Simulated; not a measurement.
## InGaAs₂ under strain

Level of theory: DFT PBEsol, scalar-relativistic, plane waves, PAW. Run with 420 eV cutoff, 12×12×10 k-mesh, Gaussian smearing of 0.10 eV, no spin polarisation.

Reference structure (relaxed):

```yaml
crystal:
  lattice:
    - [4.14412, 0.00000, 0.00000]
    - [0.00000, 4.14412, 0.00000]
    - [0.00000, 0.00000, 5.90400]
  atoms:
    - { symbol: In, position: [0.00000, 0.00000, 0.50000] }
    - { symbol: Ga, position: [0.50000, 0.50000, 0.00000] }
    - { symbol: As, position: [0.50000, 0.00000, 0.76971] }
    - { symbol: As, position: [0.00000, 0.50000, 0.23029] }
```

Deformation: uniaxial strain along c, with the lengths of a and b and the atoms relaxed and the angles held, all within the symmetry that the strain leaves. Energies are extrapolated to zero smearing. Stress is positive in compression, on the Cartesian axes of the cell above.

```csv
strain (%),ΔE (meV/atom),a (Å),b (Å),c (Å),σxx (GPa),σyy (GPa),σzz (GPa)
-3.0,4.2,4.188,4.188,5.727,0.00,0.00,1.70
-2.0,1.9,4.173,4.173,5.786,-0.01,-0.01,1.16
-1.0,0.5,4.158,4.158,5.845,-0.01,-0.01,0.60
+0.0,0.0,4.144,4.144,5.904,-0.03,-0.03,-0.01
+1.0,0.5,4.129,4.129,5.963,0.01,0.01,-0.61
+2.0,1.9,4.115,4.115,6.022,0.01,0.01,-1.25
+3.0,4.4,4.102,4.102,6.081,0.01,0.01,-1.92
```

Wall-clock times with 4 atoms in the input, where recorded: PBEsol single point, 50 s on one thread of Intel Xeon Platinum 8259CL (Skylake/Cascade Lake); PBEsol cell relaxation (6 runs), 2.5 to 2.9 min each on one thread of AMD EPYC 7R43 (Zen 3). This isn't a like-for-like benchmark. The hosts were shared, and the program was a development build.
